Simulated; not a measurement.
The system is LaS.

```
La S
1.0
     0.00000    2.92700    2.92700
     2.92700    0.00000    2.92700
     2.92700    2.92700    0.00000
La S
1 1
Direct
  0.00000 0.00000 0.00000
  0.50000 0.50000 0.50000
```

Base run:

* Program: an electronic-structure code
* Functional: PBEsol
* Potentials or basis: all-electron LAPW, scalar-relativistic
* Cutoff: 168 eV (chosen from the basis error)
* Basis error allowed: 0.001 eV/atom
* k mesh: 8 × 8 × 8
* Occupations: fermi-dirac, width 0.05 eV
* Spin: no spin polarisation

Its results: pressure -2.0 GPa.

**Question.** The run is repeated on the same cell with these changes: functional from PBEsol to r2SCAN. What comes out?

**Answer.** Pressure 1.6 GPa.

Of two timed runs behind this (inputs of 2 atoms), the shorter needed 4.7 s of wall time and the longer 5.8 s, on 2 threads of Arm Neoverse V2. The hosts were shared, so the times are rough. The program was a development build.
